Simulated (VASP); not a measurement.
## NbRh under changes of volume

One of the cells (15.690 Å³/atom); the others are scaled copies at fixed shape and fractional positions:

```
Rh Nb
1.0
     2.86082    0.00000    0.00000
     0.00000    2.86082    0.00000
     0.00000    0.00000    3.83423
Rh Nb
1 1
Direct
  0.50000 0.50000 0.50000
  0.00000 0.00000 0.00000
```

```yaml
Program: VASP 6.6.1
Functional: PBE
Potentials_or_basis: VASP PAW PBE potentials, release 64 (Rh_pv, Nb_sv)
Cutoff: 520 eV
k_mesh: 9 × 9 × 7
Occupations: fermi-dirac, width 0.05 eV
Spin: no spin polarisation
```

```csv
volume (Å³/atom),energy over the lowest point (meV/atom),pressure (GPa)
14.460,98.91,24.9
14.767,57.38,18.3
15.075,27.88,12.4
15.690,?,?
15.998,0.00,-2.0
16.306,7.65,-5.9
```

Problem. What does the run at 15.690 Å³/atom give?

Solution. Energy over the lowest point 0.22 meV/atom; pressure 2.3 GPa.

Worked out: A Birch-Murnaghan fit of order 3 (a polynomial in V^(-2/3)) to the other rows has its minimum at 15.85 Å³/atom with B0 = V·E''(V) = 221 GPa and B' = 4.5 at fixed shape and positions, which overstates the stiffness. It gives 0.24 meV/atom at 15.690 Å³/atom, against the run's 0.22, and -dE/dV = 2.3 GPa, against 2.3.

Energies are extrapolated to zero smearing.

Cost: 6 timed runs behind this (PBE equation of state; inputs of 2 atoms) took 22 to 35 s of wall time each (median 28 s), on one MPI rank of Intel Xeon Platinum 8488C (Sapphire Rapids). Launch command: `mpirun -np 1 vasp_std > vasp.out`. The hosts were shared with other jobs.
